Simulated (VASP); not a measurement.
# Find the fault: HgSe, surface energy

HgSe, slab, 8 atoms in the cell. r2SCAN; PAW potentials Hg, Se (PBE set).

The run ends normally, but its results are wrong: surface energy, atoms not relaxed 0.391 in place of 0.482 J/m².

The input:

INCAR.step1:
```
SYSTEM = HgSe
PREC = Accurate
ENCUT = 310
EDIFF = 1E-6
ISMEAR = 0
SIGMA = 0.05
LREAL = .FALSE.
LASPH = .TRUE.
ALGO = Normal
NELM = 120
LWAVE = .FALSE.
LCHARG = .FALSE.
METAGGA = R2SCAN
LMIXTAU = .TRUE.
KPAR = 4
```

INCAR.step2, as INCAR.step1 but for:
```
+ LVHAR = .TRUE.
+ LVACPOTAV = .TRUE.
+ LDIPOL = .TRUE.
+ DIPOL = 0.5 0.5 0.5
```

KPOINTS.step1:
```
Automatic mesh
0
Gamma
  5 3 24
  0 0 0
```

KPOINTS.step2:
```
Automatic mesh
0
Gamma
  5 3 1
  0 0 0
```

POSCAR.step1:
```
HgSe
1.0
    4.3710427070      0.0000000000      0.0000000000
    0.0000000000      6.1815878779      0.0000000000
    2.1855213534      3.0907939389      2.1855213534
Hg Se
1 1
Direct
    0.0000000000      0.0000000000      0.0000000000
    0.5000000000      0.7500000000      0.0000000000
```

POSCAR.step2:
```
HgSe
1.0
    4.3710427070      0.0000000000      0.0000000000
    0.0000000000      6.1815878779      0.0000000000
    0.0000000000      0.0000000000     18.5565640601
Hg Se
4 4
Direct
    0.2500000000      0.2500000000      0.3233357199
    0.7500000000      0.7500000000      0.4411119067
    0.2500000000      0.2500000000      0.5588880933
    0.7500000000      0.7500000000      0.6766642801
    0.7500000000      0.0000000000      0.3233357199
    0.2500000000      0.5000000000      0.4411119067
    0.7500000000      0.0000000000      0.5588880933
    0.2500000000      0.5000000000      0.6766642801
```

Commands (each step's output is kept before the next begins):
```
cat potpaw_PBE.64/Hg/POTCAR potpaw_PBE.64/Se/POTCAR > POTCAR
cp INCAR.step1 INCAR
cp KPOINTS.step1 KPOINTS
cp POSCAR.step1 POSCAR
mpirun -np 4 vasp_std > vasp.out
rm WAVECAR CHG
cp INCAR.step2 INCAR
cp KPOINTS.step2 KPOINTS
cp POSCAR.step2 POSCAR
mpirun -np 4 vasp_std > vasp.out
```

## Answer

Cause: LDIPOL without a direction. IDIPOL names the axis along which LDIPOL corrects.

Changes that mend it:
```
(step 2)
+ IDIPOL = 3
```

The working inputs serve as the yardstick here. Their own meshes and cutoffs needn't be converged.

Timing: 3 timed runs behind this needed 4.4 min to 2.3 h of wall time each, on 4 MPI ranks of Intel Xeon 6975P-C (Granite Rapids). Of these: r2SCAN relaxation, 2.3 h. The hosts were shared with other jobs.
